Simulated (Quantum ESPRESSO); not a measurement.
# TlCl (Pm-3m) in Quantum ESPRESSO: further runs

Aim: see how the results for TlCl move with the level of theory and the settings. Levels: PBEsol, LDA. Tasks: single point.

Everything below comes from runs of Quantum ESPRESSO 7.5. Logs are shortened: lines on timing, memory, paths and dates and some standing lists are left out, and cuts for length are marked.

### Step 1. The structure

Symmetry: Pm-3m, No. 221, cubic system. Conventional cell: a = 3.834 Å, b = 3.834 Å, c = 3.834 Å, α = 90.00°, β = 90.00°, γ = 90.00°. Tl (site symmetry m-3m) has 8 Cl at 3.32 Å as nearest neighbours. Around Cl (site symmetry m-3m) lie 8 Tl at 3.32 Å.

### Step 2. Single point, PBEsol

The input, scf.in:

```
&CONTROL
  calculation = 'scf'
  prefix = 'pwscf'
  outdir = './tmp'
  pseudo_dir = './pseudo'
/
&SYSTEM
  ibrav = 0
  nat = 2
  ntyp = 2
  ecutwfc = 90
  nbnd = 21
  occupations = 'smearing'
  smearing = 'fd'
  degauss = 0.00367493
  force_symmorphic = .true.
/
&ELECTRONS
  conv_thr = 4d-10
  electron_maxstep = 120
  mixing_beta = 0.5
/
ATOMIC_SPECIES
Tl   204.3800 Tl.upf
Cl    35.4500 Cl.upf
CELL_PARAMETERS angstrom
   3.8340000000    0.0000000000    0.0000000000
   0.0000000000    3.8340000000    0.0000000000
   0.0000000000    0.0000000000    3.8340000000
ATOMIC_POSITIONS crystal
Tl     0.0000000000    0.0000000000    0.0000000000
Cl     0.5000000000    0.5000000000    0.5000000000
K_POINTS automatic
8 8 8 0 0 0
```

The input, nscf.in:

```
&CONTROL
  calculation = 'nscf'
  prefix = 'pwscf'
  outdir = './tmp'
  pseudo_dir = './pseudo'
/
&SYSTEM
  ibrav = 0
  nat = 2
  ntyp = 2
  ecutwfc = 90
  nbnd = 134
  occupations = 'fixed'
  force_symmorphic = .true.
/
&ELECTRONS
  conv_thr = 1d-08
  diago_full_acc = .true.
  diago_thr_init = 1d-06
/
ATOMIC_SPECIES
Tl   204.3800 Tl.upf
Cl    35.4500 Cl.upf
CELL_PARAMETERS angstrom
   3.8340000000    0.0000000000    0.0000000000
   0.0000000000    3.8340000000    0.0000000000
   0.0000000000    0.0000000000    3.8340000000
ATOMIC_POSITIONS crystal
Tl     0.0000000000    0.0000000000    0.0000000000
Cl     0.5000000000    0.5000000000    0.5000000000
K_POINTS automatic
4 4 4 0 0 0
```

Potentials or basis: PseudoDojo 0.4 SR PBEsol stringent.

Started as:

```console
$ OMP_NUM_THREADS=1 pw.x -in scf.in > scf.out
$ OMP_NUM_THREADS=1 pw.x -in nscf.in > nscf.out
```

scf.out:

```text
This program is part of the open-source Quantum ESPRESSO suite
     for quantum simulation of materials; please cite
[... 9 lines left out ...]
     --------------------
     sticks:   dense  smooth     PW     G-vecs:    dense   smooth      PW
     Sum        1489    1489    437                43819    43819    6931

     Using Slab Decomposition

     bravais-lattice index     =            0
     lattice parameter (alat)  =       7.2452  a.u.
     unit-cell volume          =     380.3233 (a.u.)^3
     number of atoms/cell      =            2
     number of atomic types    =            2
     number of electrons       =        28.00
     number of Kohn-Sham states=           21
     kinetic-energy cutoff     =      90.0000  Ry
     charge density cutoff     =     360.0000  Ry
     scf convergence threshold =      4.0E-10
     mixing beta               =       0.5000
     number of iterations used =            8  plain     mixing
     Exchange-correlation= PBESOL
                           (   1   4  10   8   0   0   0)

     celldm(1)=   7.245210  celldm(2)=   0.000000  celldm(3)=   0.000000
     celldm(4)=   0.000000  celldm(5)=   0.000000  celldm(6)=   0.000000

     crystal axes: (cart. coord. in units of alat)
               a(1) = (   1.000000   0.000000   0.000000 )
               a(2) = (   0.000000   1.000000   0.000000 )
               a(3) = (   0.000000   0.000000   1.000000 )

     reciprocal axes: (cart. coord. in units 2 pi/alat)
               b(1) = (  1.000000  0.000000  0.000000 )
               b(2) = (  0.000000  1.000000  0.000000 )
               b(3) = (  0.000000  0.000000  1.000000 )

     PseudoPot. # 1 for Tl read from file:
     Tl.upf
     Pseudo is Norm-conserving + core correction, Zval = 21.0
     Generated using ONCVPSP code by D. R. Hamann
     Using radial grid of 2008 points,  6 beta functions with:
                l(1) =   0
                l(2) =   0
                l(3) =   1
                l(4) =   1
                l(5) =   2
                l(6) =   2

     PseudoPot. # 2 for Cl read from file:
     Cl.upf
     Pseudo is Norm-conserving + core correction, Zval =  7.0
     Generated using ONCVPSP code by D. R. Hamann
     Using radial grid of 1028 points,  6 beta functions with:
                l(1) =   0
                l(2) =   0
                l(3) =   1
                l(4) =   1
                l(5) =   2
                l(6) =   2

     atomic species   valence    mass     pseudopotential
     Tl               21.00   204.38000     Tl( 1.00)
     Cl                7.00    35.45000     Cl( 1.00)

     48 Sym. Ops., with inversion, found

   Cartesian axes

     site n.     atom                  positions (alat units)
         1        Tl     tau(   1) = (   0.0000000   0.0000000   0.0000000  )
         2        Cl     tau(   2) = (   0.5000000   0.5000000   0.5000000  )

     number of k points=    35  Fermi-Dirac smearing, width (Ry)=  0.0037
                       cart. coord. in units 2pi/alat
        k(    1) = (   0.0000000   0.0000000   0.0000000), wk =   0.0039062
        k(    2) = (   0.0000000   0.0000000   0.1250000), wk =   0.0234375
        k(    3) = (   0.0000000   0.0000000   0.2500000), wk =   0.0234375
        k(    4) = (   0.0000000   0.0000000   0.3750000), wk =   0.0234375
        k(    5) = (   0.0000000   0.0000000  -0.5000000), wk =   0.0117188
        k(    6) = (   0.0000000   0.1250000   0.1250000), wk =   0.0468750
[... 27 lines left out ...]
        k(   34) = (   0.3750000  -0.5000000  -0.5000000), wk =   0.0234375
        k(   35) = (  -0.5000000  -0.5000000  -0.5000000), wk =   0.0039062

     Dense  grid:    43819 G-vectors     FFT dimensions: (  45,  45,  45)

     Initial potential from superposition of free atoms

     starting charge      27.9955, renormalised to      28.0000
     Starting wfcs are   17 randomized atomic wfcs +    4 random wfcs

     Self-consistent Calculation

     iteration #  1     ecut=    90.00 Ry     beta= 0.50
     Davidson diagonalization with overlap
     ethr =  1.00E-02,  avg # of iterations =  4.9

     Threshold (ethr) on eigenvalues was too large:
     Diagonalizing with lowered threshold

     Davidson diagonalization with overlap
     ethr =  2.78E-04,  avg # of iterations =  2.2

     total energy              =    -415.74458716 Ry
     estimated scf accuracy    <       0.07687685 Ry

     iteration #  2     ecut=    90.00 Ry     beta= 0.50
     Davidson diagonalization with overlap
     ethr =  2.75E-04,  avg # of iterations =  2.3

     total energy              =    -415.76494641 Ry
     estimated scf accuracy    <       0.00806400 Ry

     iteration #  3     ecut=    90.00 Ry     beta= 0.50
     Davidson diagonalization with overlap
     ethr =  2.88E-05,  avg # of iterations =  2.5

     total energy              =    -415.76608156 Ry
     estimated scf accuracy    <       0.00070642 Ry
[... 26 lines left out ...]
     total energy              =    -415.76614950 Ry
     estimated scf accuracy    <       0.00000003 Ry

     iteration #  8     ecut=    90.00 Ry     beta= 0.50
     Davidson diagonalization with overlap
     ethr =  8.93E-11,  avg # of iterations =  2.9

     total energy              =    -415.76614952 Ry
     estimated scf accuracy    <          3.1E-09 Ry

     iteration #  9     ecut=    90.00 Ry     beta= 0.50
     Davidson diagonalization with overlap
     ethr =  1.10E-11,  avg # of iterations =  2.0

     End of self-consistent calculation

          k = 0.0000 0.0000 0.0000 (  5449 PWs)   bands (ev):

  -118.7500 -63.8025 -63.8025 -63.8025  -7.2517  -3.3931  -3.3931  -3.1455
    -3.1455  -3.1455   1.8855   4.9742   4.9742   4.9742  14.1397  14.1397
    14.2593  14.2593  14.2593  18.8652  20.3594

          k = 0.0000 0.0000 0.1250 (  5494 PWs)   bands (ev):

  -118.7500 -63.8026 -63.8025 -63.8025  -7.2158  -3.3909  -3.3668  -3.1578
    -3.1578  -3.1444   1.7440   5.0350   5.0350   5.0978  12.6498  14.0690
    14.0690  14.2327  15.3538  19.7016  20.2305

          k = 0.0000 0.0000 0.2500 (  5490 PWs)   bands (ev):

  -118.7500 -63.8028 -63.8025 -63.8025  -7.1265  -3.3856  -3.3052  -3.1873
    -3.1873  -3.1417   1.4197   5.1874   5.1874   5.4708  10.8440  13.6105
    13.6105  14.4966  16.7916  19.4866  20.3735
[... 55 lines left out ...]
          k = 0.0000 0.3750 0.3750 (  5488 PWs)   bands (ev):

  -118.7500 -63.8030 -63.8030 -63.8024  -6.9191  -3.3085  -3.2009  -3.1968
    -3.1877  -3.1279   2.0542   3.6777   4.9760   5.4402  10.6299  11.5004
    14.2019  15.4505  17.9079  18.1664  19.1363

          k = 0.0000 0.3750-0.5000 (  5476 PWs)   bands (ev):

  -118.7500 -63.8031 -63.8030 -63.8024  -6.8992  -3.3022  -3.2090  -3.1958
    -3.1808  -3.1021   2.2894   3.6841   4.4189   5.4561  10.8475  11.4507
    14.4472  15.1626  17.9244  18.1175  18.4194

          k = 0.0000-0.5000-0.5000 (  5472 PWs)   bands (ev):

  -118.7500 -63.8031 -63.8031 -63.8024  -6.8830  -3.2952  -3.2057  -3.2057
    -3.1705  -3.0758   3.0907   3.4726   3.4726   5.4626  11.3185  11.3185
    14.7356  14.9227  17.7023  17.7023  17.8869

          k = 0.1250 0.1250 0.1250 (  5479 PWs)   bands (ev):

  -118.7500 -63.8026 -63.8026 -63.8026  -7.1513  -3.3495  -3.3495  -3.1674
    -3.1674  -3.1645   1.6379   4.8049   4.8049   5.7702  12.4106  12.7983
    12.7983  15.8420  15.8420  19.6205  19.6205

          k = 0.1250 0.1250 0.2500 (  5467 PWs)   bands (ev):

  -118.7500 -63.8028 -63.8026 -63.8026  -7.0739  -3.3444  -3.2846  -3.1990
    -3.1813  -3.1630   1.5220   4.6077   4.9803   6.0393  10.9497  12.5100
    12.9878  15.5761  17.2399  18.7822  19.8547

          k = 0.1250 0.1250 0.3750 (  5466 PWs)   bands (ev):
[... 29 lines left out ...]
          k = 0.1250 0.3750 0.3750 (  5487 PWs)   bands (ev):

  -118.7500 -63.8030 -63.8030 -63.8025  -6.8945  -3.2768  -3.2337  -3.2153
    -3.1794  -3.1264   2.1818   3.7895   5.0045   5.2364  10.5232  11.1577
    13.2715  15.8146  17.9046  18.0045  19.7472

          k = 0.1250 0.3750-0.5000 (  5482 PWs)   bands (ev):

  -118.7500 -63.8031 -63.8030 -63.8025  -6.8735  -3.2699  -3.2376  -3.2139
    -3.1850  -3.1008   2.4292   3.7847   4.4909   5.2717  10.6603  10.9955
    13.4392  15.5092  17.8729  17.8956  20.1402

          k = 0.1250-0.5000-0.5000 (  5468 PWs)   bands (ev):

  -118.7500 -63.8031 -63.8031 -63.8025  -6.8555  -3.2625  -3.2250  -3.2250
    -3.1923  -3.0752   3.2144   3.5930   3.5930   5.2939  10.9329  10.9329
    13.3569  15.2209  17.9514  17.9514  19.6672

          k = 0.2500 0.2500 0.2500 (  5479 PWs)   bands (ev):

  -118.7500 -63.8028 -63.8028 -63.8028  -6.9508  -3.2443  -3.2443  -3.2225
    -3.2225  -3.1683   1.8440   4.5146   4.5146   5.8862  11.2437  11.2437
    11.7686  16.9189  16.9189  18.4128  20.9639

          k = 0.2500 0.2500 0.3750 (  5497 PWs)   bands (ev):

  -118.7500 -63.8030 -63.8028 -63.8028  -6.8898  -3.2662  -3.2325  -3.2303
    -3.1779  -3.1659   2.0621   4.2631   4.7762   5.5000  10.4538  10.6728
    12.3908  16.8211  17.2038  17.9613  20.9989

          k = 0.2500 0.2500-0.5000 (  5512 PWs)   bands (ev):

  -118.7500 -63.8031 -63.8028 -63.8028  -6.8640  -3.2796  -3.2321  -3.2232
    -3.1886  -3.1374   2.1474   4.2818   4.8952   5.2204  10.1495  10.4311
    12.7407  16.8306  16.8555  18.0568  21.7111

          k = 0.2500 0.3750 0.3750 (  5489 PWs)   bands (ev):

  -118.7500 -63.8030 -63.8030 -63.8028  -6.8336  -3.2775  -3.2585  -3.1989
    -3.1981  -3.1236   2.5533   4.0838   4.8006   5.0215  10.0945  10.3819
    11.8810  16.6721  17.8190  18.0198  21.5485

          k = 0.2500 0.3750-0.5000 (  5496 PWs)   bands (ev):

  -118.7500 -63.8031 -63.8030 -63.8028  -6.8098  -3.2856  -3.2569  -3.2178
    -3.1922  -3.0977   2.8380   4.0435   4.6369   4.8794  10.0428  10.1258
    11.7522  16.5512  17.9620  18.3052  22.0752

          k = 0.2500-0.5000-0.5000 (  5512 PWs)   bands (ev):

  -118.7500 -63.8031 -63.8031 -63.8028  -6.7870  -3.2706  -3.2706  -3.2476
    -3.1835  -3.0737   3.5683   3.9124   3.9124   4.9256  10.0801  10.0801
    11.2325  16.5020  18.4705  18.4705  22.2337

          k = 0.3750 0.3750 0.3750 (  5490 PWs)   bands (ev):

  -118.7500 -63.8030 -63.8030 -63.8030  -6.7704  -3.3002  -3.3002  -3.2401
    -3.1212  -3.1212   3.0973   4.4266   4.4266   4.8536   9.6339   9.6339
    10.8077  17.5987  18.2256  18.2256  22.7701

          k = 0.3750 0.3750-0.5000 (  5522 PWs)   bands (ev):

  -118.7500 -63.8031 -63.8030 -63.8030  -6.7435  -3.3170  -3.2981  -3.2695
    -3.1203  -3.0895   3.4634   4.2905   4.5897   4.6209   9.3196   9.5292
    10.3366  17.8307  18.3316  18.7573  22.8481

          k = 0.3750-0.5000-0.5000 (  5512 PWs)   bands (ev):

  -118.7500 -63.8031 -63.8031 -63.8030  -6.7152  -3.3149  -3.3149  -3.3069
    -3.1044  -3.0723   4.0484   4.2910   4.2910   4.5998   9.2667   9.2667
     9.5905  18.1532  18.9568  18.9568  23.0776

          k =-0.5000-0.5000-0.5000 (  5520 PWs)   bands (ev):

  -118.7500 -63.8031 -63.8031 -63.8031  -6.6843  -3.3328  -3.3328  -3.3328
    -3.0716  -3.0716   4.3156   4.4748   4.4748   4.4748   8.9230   8.9230
     8.9230  19.1665  19.1665  19.1665  23.2812

     the Fermi energy is     7.4388 ev

!    total energy              =    -415.76614952 Ry
     estimated scf accuracy    <          1.5E-10 Ry
     smearing contrib. (-TS)   =      -0.00000000 Ry
     internal energy E=F+TS    =    -415.76614952 Ry

     The total energy is F=E-TS. E is the sum of the following terms:
     one-electron contribution =    -230.65029501 Ry
     hartree contribution      =     117.64333727 Ry
     xc contribution           =     -78.32885108 Ry
     ewald contribution        =    -224.43034069 Ry

     convergence has been achieved in   9 iterations

=------------------------------------------------------------------------------=
   JOB DONE.
=------------------------------------------------------------------------------=
```

It took 59 s on 1 thread of Intel Xeon 6975P-C (Granite Rapids), shared host; peak memory 0.13 GiB.

What came out:

| Property | Result |
| --- | --- |
| Band gap on the k mesh, mean-field level | 1.94 eV, direct |

Caveat: spin-orbit coupling is left out, which as a rule narrows the gap of such compounds by several tenths of an eV.

### Step 3. Single point, LDA

Edit scf.in of step 2 so:

```diff
@@ -10,4 +10,4 @@
   ntyp = 2
-  ecutwfc = 90
-  nbnd = 21
+  ecutwfc = 62
+  nbnd = 16
   occupations = 'smearing'
```

Edit nscf.in of step 2 so:

```diff
@@ -10,4 +10,4 @@
   ntyp = 2
-  ecutwfc = 90
-  nbnd = 134
+  ecutwfc = 62
+  nbnd = 110
   occupations = 'fixed'
@@ -31,2 +31,2 @@
 K_POINTS automatic
-4 4 4 0 0 0
+6 6 6 0 0 0
```

Potentials or basis: PseudoDojo 0.4.1 SR LDA standard.

Started as:

```console
$ OMP_NUM_THREADS=1 pw.x -in scf.in > scf.out
$ OMP_NUM_THREADS=1 pw.x -in nscf.in > nscf.out
```

Run time: 35 s. Hardware: 1 thread of Intel Xeon 6975P-C (Granite Rapids), shared host; peak memory 0.07 GiB.

The run converged. Its results:

- Band gap on the k mesh, mean-field level: 1.87 eV, direct

Levels at points of the mesh, in eV from the valence-band top:
```tsv
k point	band 6	band 7	band 8	band 9	band 10	band 11	band 12	band 13	band 14	band 15
(0.00, 0.00, 0.00)	-9.61	-4.70	-1.50	-1.50	-1.50	7.61	7.61	7.66	7.66	7.66
(0.00, 0.00, -0.50)	-9.60	-5.56	-1.05	-1.05	0.00	1.87	6.39	6.39	8.57	11.30
(0.00, -0.50, -0.50)	-9.54	-3.51	-3.03	-3.03	-1.00	4.75	4.75	8.19	8.30	11.18
(-0.50, -0.50, -0.50)	-9.53	-2.29	-2.00	-2.00	-2.00	2.34	2.34	2.34	12.61	12.61
```

Caveat: spin-orbit coupling is left out, which as a rule narrows the gap of such compounds by several tenths of an eV. A k mesh can miss the band edges.
